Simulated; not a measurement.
**Pressure series of CuI (P6_3mc)**

```
Cu I
1.0
     4.18771    0.00000    0.00000
    -2.09385    3.62666    0.00000
     0.00000    0.00000    6.89528
Cu I
2 2
Direct
  0.33333 0.66667 0.00621
  0.66667 0.33333 0.50621
  0.33333 0.66667 0.37879
  0.66667 0.33333 0.87879
```

This is the zero-pressure cell under PBEsol. Cell and atoms are relaxed by PAW (default files of the program, cutoff 420 eV, stress met within about 0.05 GPa) at each pressure, in this structure whether or not another phase would take over; P is the pressure reached, less that of this cell. Levels come from PBEsol, all-electron LAPW, with spin-orbit coupling; k mesh 6×6×4, fixed occupations, basis error target 0.5 meV/atom. Conduction levels are in eV over the valence top (at Γ), at fixed fractional wave vectors.

| P (GPa) | V/V₀ | c/a | Γ | A ∥ z | L (oblique) | M ⊥ z |
| --- | --- | --- | --- | --- | --- | --- |
| -2.01 | 1.0477 | 1.6431 | 0.929 | 2.107 | 2.272 | 2.416 |
| 0.00 | 1.0000 | 1.6466 | 1.047 | 2.180 | 2.242 | 2.363 |
| 2.00 | 0.9638 | 1.6505 | 1.147 | 2.239 | 2.209 | 2.317 |
| 4.00 | 0.9341 | 1.6545 | 1.234 | 2.288 | 2.176 | 2.273 |
| 7.00 | ? | ? | ? | ? | ? | ? |
| 10.00 | 0.8681 | 1.6669 | 1.447 | 2.406 | 2.074 | 2.159 |
| 14.98 | 0.8283 | 1.6803 | 1.577 | 2.495 | 1.984 | 2.085 |

Problem. Fit the third-order Birch-Murnaghan equation to the rows shown.

Solution. With f = [(V₀/V)^(2/3) − 1]/2, the normalised pressure F = P/[3f(1 + 2f)^(5/2)] is 47.4 GPa at f = -0.0153, 50.5 GPa at f = 0.0124, 51.2 GPa at f = 0.0233, 53.2 GPa at f = 0.0494, 54.5 GPa at f = 0.0669. The line F = B₀[1 + (3/2)(B′ − 4)f] gives B₀ = 49.0 GPa and B′ = 5.2.

Problem. What are the volume deformation potentials and pressure coefficients of these levels at zero pressure?

Solution. 

| level | dE/dlnV (eV) | dE/dP = −(dE/dlnV)/B₀ (meV/GPa) | mean slope up to 2.0 GPa (meV/GPa) |
| --- | --- | --- | --- |
| Γ | -2.65 | 54.0 | 49.6 |
| A ∥ z | -1.56 | 31.7 | 29.3 |
| L (oblique) | 0.77 | -15.6 | -16.4 |
| M ⊥ z | 1.22 | -24.8 | -23.2 |

dE/dlnV is the slope of a cubic fit in ln V at V₀. The last column is read from two rows and shows how the slope bends with pressure.

Problem. Fill the row at 7.00 GPa.

Solution. The fits give V/V₀ = 0.8976 and Γ = 1.350 eV. Computed: V/V₀ = 0.8977, c/a = 1.6605, Γ = 1.349, A ∥ z = 2.351, L (oblique) = 2.125, M ⊥ z = 2.213.

Known limits: no other phase was computed; many crystals of this kind change structure within this range, and rows or crossings beyond such a change describe a metastable lattice; the frozen-core PAW files of the relaxations were fitted under PBE, their cores solved anew for this functional; semilocal gaps are low, and the spacing of valleys can be off by tenths of an eV; levels are read at fixed fractional k, so an edge that moves off these points is missed.

Time and hardware: 14 timed runs behind this (inputs of 4 atoms) took 28 s to 6.8 min of wall time each (median 3.6 min), on one thread of Intel Xeon Platinum 8375C (Ice Lake). Launch command: `dft run input.yaml --threads 1 --pin off --max-ram 3072MiB --backend cpu --events-out ev --progress --plain --runs-dir out`. The hosts were shared, and the program was a development build.
